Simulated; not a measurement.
# Cu2Sb (P4/nmm): exact exchange against the cheap answer

An exercise on one series of results from a longer session: the logs are not shown, and one member is left open.

Computed with an electronic-structure code (DFT at several levels, plane waves, PAW, unless a step's input says otherwise).

1 further run of the same task is left out (set aside as unsound or not needed). Runs told in other sessions of the task aren't counted.

### The structure to begin with

It takes space group P4/nmm (No. 129, tetragonal). Conventional cell: a = 3.987 Å, b = 3.987 Å, c = 6.107 Å, α = 90.00°, β = 90.00°, γ = 90.00°. Cu (site symmetry -4m2) is surrounded by 8 Cu at 2.57 to 2.82 Å and 4 Sb at 2.72 Å. Cu (site symmetry 4mm) is surrounded by 4 Cu at 2.57 Å and 5 Sb at 2.64 to 2.83 Å. Around Sb (site symmetry 4mm) lie 9 Cu at 2.64 to 2.83 Å.

Coordinates:

```cif
data_structure
_symmetry_space_group_name_H-M 'P 1'
_symmetry_Int_Tables_number 1
_cell_length_a 3.9869
_cell_length_b 3.9869
_cell_length_c 6.1066
_cell_angle_alpha 90.000
_cell_angle_beta 90.000
_cell_angle_gamma 90.000
_cell_volume 97.07
loop_
_atom_site_label
_atom_site_type_symbol
_atom_site_fract_x
_atom_site_fract_y
_atom_site_fract_z
_atom_site_occupancy
Cu1 Cu 0.00000 0.00000 0.00000 1
Cu2 Cu 0.50000 0.50000 0.00000 1
Cu3 Cu 0.00000 0.50000 0.26609 1
Cu4 Cu 0.50000 0.00000 0.73391 1
Sb1 Sb 0.00000 0.50000 0.69765 1
Sb2 Sb 0.50000 0.00000 0.30235 1
```

An earlier run on this cell at PBE gave 2.89 GPa at 16.178 Å³/atom (6×6×4 mesh), no gap.

The cell stays fixed from here on.

Levels to run, all on a 4×4×4 mesh: PBE; HSE06 form (fraction 0.2); HSE06 form (fraction 0.35, screening 0.3 Å⁻¹); HSE06. Hardware: 4 threads of Arm Neoverse V2, shared host.

Set-up of the first run:

input.yaml

```yaml
crystal:
  lattice:
    - [3.9868911914, 0.0, 0.0]
    - [0.0, 3.9868911914, 0.0]
    - [0.0, 0.0, 6.1066221853]
  atoms:
    - { symbol: Cu, position: [0.0, 0.0, 0.0] }
    - { symbol: Cu, position: [0.5, 0.5, 0.0] }
    - { symbol: Cu, position: [0.0, 0.5, 0.2660896547] }
    - { symbol: Cu, position: [0.5, 0.0, 0.7339103453] }
    - { symbol: Sb, position: [0.0, 0.5, 0.6976527621] }
    - { symbol: Sb, position: [0.5, 0.0, 0.3023472379] }
basis:
  ecutwfc: 420
  ecutrho_ratio: 4
kpoints:
  mp_grid: { grid: [4, 4, 4] }
hamiltonian:
  xc: pbe
scf:
  occupations: { method: gaussian, width: 0.05 }
output:
  forces: true
  stress: true
  eigenvalues: true
  populations: true
  write_density: true
  write_potential: true
  elf: true
  volumetric_format: npy
```

Launch:

```sh
> dft run input.yaml --threads 4 --pin off --max-ram 8192MiB --backend cpu --events-out ev --progress --plain --runs-dir out
```

Steps of the session up to this table: PBE; HSE06 form (fraction 0.2); HSE06 form (fraction 0.35, screening 0.3 Å⁻¹); HSE06.

One of the session's tables, all rows but one given; the rest of the session is left out.

It belongs to the step «The sweep». 

```
                                        level  pressure (GPa)
                                          PBE             2.8
                    HSE06 form (fraction 0.2)               ?
HSE06 form (fraction 0.35, screening 0.3 Å⁻¹)             1.3
                                        HSE06             1.1
```

Q: Estimate the row for HSE06 form (fraction 0.2) from the others.

The run gave: pressure (GPa): 1.4. In the column «pressure (GPa)» it lies between HSE06 form (fraction 0.35, screening 0.3 Å⁻¹) (1.3) and PBE (2.8).

To keep in mind: «metal» means no gap on the mesh; bands that overlap can still move apart without opening one. Gaps are over this coarse mesh alone, and total energies of different levels can't be compared. The program warned that the SCF threshold is loose for the stress of this hybrid run. For a metal under a hybrid functional this mesh is coarse. Warnings in the runs' records: stress exchange threshold loose, filled band counts differ across k points, stress scf threshold loose.

Run times: 5 timed runs behind this (inputs of 6 atoms) took 2.3 to 52 s of wall time each (median 50 s), on 4 threads of Arm Neoverse V2. For example: PBE single point, 2.3 s; PBE fixed-volume relaxation, 13 s; HSE06 single point, 51 s. The times give a sense of scale, and aren't a controlled comparison. The machines were shared, so the times are rough. The program was a development build.
